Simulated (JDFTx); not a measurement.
## TlBr under changes of volume

One of the cells (31.522 Å³/atom); the others are scaled copies at fixed shape and fractional positions:

```
Tl Br
1.0
     3.98000    0.00000    0.00000
     0.00000    3.98000    0.00000
     0.00000    0.00000    3.98000
Tl Br
1 1
Direct
  0.00000 0.00000 0.00000
  0.50000 0.50000 0.50000
```

```yaml
Program: JDFTx 1.7.0 (patched build)
Functional: LDA
Potentials_or_basis: PseudoDojo-SR-LDA-0.4.1-standard with smoothed tails
Cutoff: 844 eV
Density_cutoff: 6748 eV
k_mesh: 7 × 7 × 7
Occupations: fermi-dirac, width 0.05 eV
Spin: no spin polarisation
```

```csv
volume (Å³/atom),energy over the lowest point (meV/atom),pressure (GPa),gap on the mesh (eV)
29.631,0.00,-1.4,2.06
30.262,6.59,-1.9,2.09
30.892,15.09,-2.4,2.11
31.522,?,?,?
32.153,36.84,-3.1,2.16
32.783,49.69,-3.4,2.18
33.414,63.60,-3.7,2.21
```

**Question.** What does the run at 31.522 Å³/atom give?

**Answer.** Energy over the lowest point 25.25 meV/atom; pressure -2.8 GPa; gap on the mesh 2.14 eV.

Worked out: A Birch-Murnaghan fit of order 3 (a polynomial in V^(-2/3)) to the other rows has no minimum within the range. It gives 25.24 meV/atom at 31.522 Å³/atom, against the run's 25.25, and -dE/dV = -2.8 GPa, against -2.8. A straight line through the other rows of the gap, of slope 1.21 eV per unit of ln V (its deformation potential), gives 2.14 eV, against the run's 2.14.

Energies are extrapolated to zero smearing.

Caveats: spin-orbit coupling is left out, which as a rule narrows the gap of such compounds by several tenths of an eV; an odd mesh through Γ misses points on the zone boundary, where band edges often lie.

Run times: 7 timed runs behind this (LDA equation of state; inputs of 2 atoms) took 38 to 44 s of wall time each (median 40 s), on one thread of Arm Neoverse V1. Launch command: `jdftx -c 1 -i TlBr.in -o TlBr.out`. The hosts were shared with other jobs.
